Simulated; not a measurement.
# MnPd under changes of volume

One of the cells (15.042 Å³/atom); the others are scaled copies at fixed shape and fractional positions:

```
Pd Mn
1.0
     3.11013    0.00000    0.00000
     0.00000    3.11013    0.00000
     0.00000    0.00000    3.11013
Pd Mn
1 1
Direct
  0.50000 0.50000 0.50000
  0.00000 0.00000 0.00000
```

The cell comes from a database or a generator and needn't be the stable form of this composition.

* Program: an electronic-structure code
* Functional: LDA
* Potentials or basis: all-electron LAPW, scalar-relativistic
* Basis error allowed: 0.001 eV/atom
* k mesh: 9 × 9 × 9
* Occupations: fermi-dirac, width 0.05 eV
* Spin: collinear spin, ferromagnetic start
* Starting moments: [0.0, 4.0] μB

| volume (Å³/atom) | energy over the lowest point (meV/atom) | pressure (GPa) | moment (μB per cell) |
| --- | --- | --- | --- |
| 14.139 | 0.00 | -3.3 | 4.30 |
| 14.440 | ? | ? | ? |
| 14.741 | 24.41 | -9.4 | 4.30 |
| 15.042 | 44.61 | -11.9 | 4.31 |
| 15.343 | 69.18 | -14.0 | 4.33 |
| 15.644 | 97.44 | -15.8 | 4.36 |
| 15.944 | 128.72 | -17.3 | 4.39 |

What does the run at 14.440 Å³/atom give?

Energy over the lowest point 9.32 meV/atom; pressure -6.5 GPa; moment 4.30 μB per cell.

Worked out: A Birch-Murnaghan fit of order 3 (a polynomial in V^(-2/3)) to the other rows has its minimum at 13.89 Å³/atom, just outside them, with B0 = V·E''(V) = 190 GPa and B' = 5.9. It gives 9.25 meV/atom at 14.440 Å³/atom, against the run's 9.32, and -dE/dV = -6.6 GPa, against -6.5. 

Energies are extrapolated to zero smearing.

Timing: 7 timed runs behind this (LDA single point; inputs of 2 atoms) took 37 to 44 s of wall time each (median 40 s), on 2 threads of Intel Xeon at 2.5 GHz (Skylake/Cascade Lake). Launch command: `dft run input.yaml --threads 2 --pin off --max-ram 6144MiB --backend cpu --events-out ev --progress --plain --runs-dir out`. The hosts were shared with other jobs. The program was a development build.
